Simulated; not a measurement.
The system is EuCd2P2.

```
CELL_PARAMETERS angstrom
4.33973 0.00000 0.00000
-2.16986 3.75832 0.00000
0.00000 0.00000 7.13262
ATOMIC_POSITIONS crystal
Eu 0.00000 0.00000 0.00000
Cd 0.33333 0.66667 0.63841
Cd 0.66667 0.33333 0.36159
P 0.33333 0.66667 0.24703
P 0.66667 0.33333 0.75297
```

The cell is a database's computed one.

Base run:

| Item | Value |
| --- | --- |
| Program | unnamed code |
| Functional | PBEsol |
| Potentials or basis | built-in PAW |
| Cutoff | 420 eV (not typed: the program's choice for these potentials) |
| k mesh | 7 × 7 × 4 |
| Occupations | fermi-dirac, width 0.05 eV |
| Spin | collinear spin, ferromagnetic start |
| Starting moments | [7.0, 0.0, 0.0, 0.0, 0.0] μB |

Its results: band gap on the k mesh none (metal or under the smearing width); pressure -2.9 GPa; net moment 6.97 μB per cell; site moments Eu +6.76; Cd +0.00; P -0.02 μB; largest force 0.064 eV/Å.

Q: The run is repeated on the same cell with these changes: functional from PBEsol to r2SCAN; cutoff from 420 eV (not typed: the program's choice for these potentials) to 500 eV (not typed: the program's choice for these potentials). What comes out?

A: Band gap on the k mesh 0.05 eV, direct; pressure -0.3 GPa; net moment 7.00 μB per cell; site moments Eu +6.84; Cd +0.00; P -0.02 μB; largest force 0.011 eV/Å.

Caveats: spin-orbit coupling is left out, which moves the levels of the heavy elements; a cell with one magnetic atom can't hold antiferromagnetic order, which such compounds often take; without U or exact exchange the f levels are misplaced, which can close gaps and shift moments and volumes; the PAW data sets come from PBE, with cores solved anew for the run's functional, which leaves a small shift of forces and pressure; the density of states is complete only up to the lowest level of the last band computed (some runs); the magnetic or orbital state may not be the lowest (some runs).

Cost: of two timed runs behind this (inputs of 5 atoms), the shorter took 20 s of wall time and the longer 78 s, on 2 threads of Intel Xeon Platinum 8259CL (Skylake/Cascade Lake) or Intel Xeon Platinum 8488C (Sapphire Rapids). Among them: r2SCAN band structure, 78 s. Launch command: `dft run input.yaml --threads 2 --pin off --max-ram 5632MiB --backend cpu --events-out ev --progress --plain --runs-dir out`. The hosts were shared with other jobs. The program was a development build.
